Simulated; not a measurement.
**Calculated 17O NMR of the central transition for Li₂Zn₂W₂O₉**

Cell: a computed structure from the Materials Project (it need not be an observed phase), atoms as given.

Space group P-3c1 (No. 165); a = 5.2240, c = 14.4222 Å, γ = 120.00°.

| site | Wyckoff | site symmetry | x | y | z |
| --- | --- | --- | --- | --- | --- |
| Li | 4d | 3.. | 0.3333 | 0.6667 | 0.5186 |
| Zn | 4d | 3.. | 0.3333 | 0.6667 | 0.8071 |
| W | 4c | 3.. | 0.0000 | 0.0000 | 0.6412 |
| O13 | 6f | .2. | 0.2817 | 0.0000 | 0.7500 |
| O19 | 12g | 1 | 0.3308 | 0.3053 | 0.5880 |

One atom of each set is listed.

All values are calculated (DFT, PBE, plane waves and PAW (field gradients read without the response of the frozen cores, which leaves them typically 4 to 6 % off), scalar-relativistic, 420 eV cutoff, Γ-centred 5×5×2 k-points, Fermi–Dirac smearing 0.02 eV), not measured.

17O has I = 5/2 and Q = -25.58 mb (Pyykkö 2018); at 7.05 T its Larmor frequency is ν₀ = 40.7 MHz. Only the quadrupole interaction is simulated: positions count from each site's isotropic chemical shift, and J coupling is left out, as are shift anisotropy and dipolar coupling, which fast spinning averages.

Question: Simulate the second-order pattern (fast magic-angle spinning, Gaussian broadening 0.2 kHz) of site O13 (2 Zn at 2.06 Å, 2 W at 2.15 Å).

Answer: The calculation gives C_Q = 3.16 MHz and η = 0.11, so ν_Q = 0.474 MHz and the centre of gravity lies at -36.3 ppm (-1.48 kHz).

(offset (kHz), height): (-3.848, 0), (-3.731, 2), (-3.615, 5), (-3.498, 7), (-3.381, 7), (-3.264, 7), (-3.147, 7), (-3.030, 7), (-2.913, 8), (-2.796, 8), (-2.679, 8), (-2.562, 11), (-2.445, 30), (-2.328, 65), (-2.211, 85), (-2.094, 73), (-1.977, 59), (-1.860, 53), (-1.743, 50), (-1.626, 49), (-1.509, 48), (-1.392, 49), (-1.275, 50), (-1.158, 53), (-1.041, 57), (-0.924, 64), (-0.807, 78), (-0.690, 100), (-0.573, 96), (-0.456, 56), (-0.339, 14), (-0.222, 1)

At this cell the PBE pressure is -5 GPa, so with PBE the cell would shrink if it were relaxed. The entry's cell may itself be off. The largest force is 1.1 eV/Å, so the atoms aren't at the calculated equilibrium and relaxing them would move these values. Without spin–orbit coupling the gradients at and beside W can be off by some per cent, at some sites by more.

Cost: the run behind this (30 atoms in its input) took 51 s of wall time on one thread of Arm Neoverse V1. The command was `dft run input.yaml --threads 1 --pin off --max-ram 2560MiB --backend cpu --events-out ev --progress --plain --runs-dir out`. The host was shared, so the time is rough. The program was a development build.
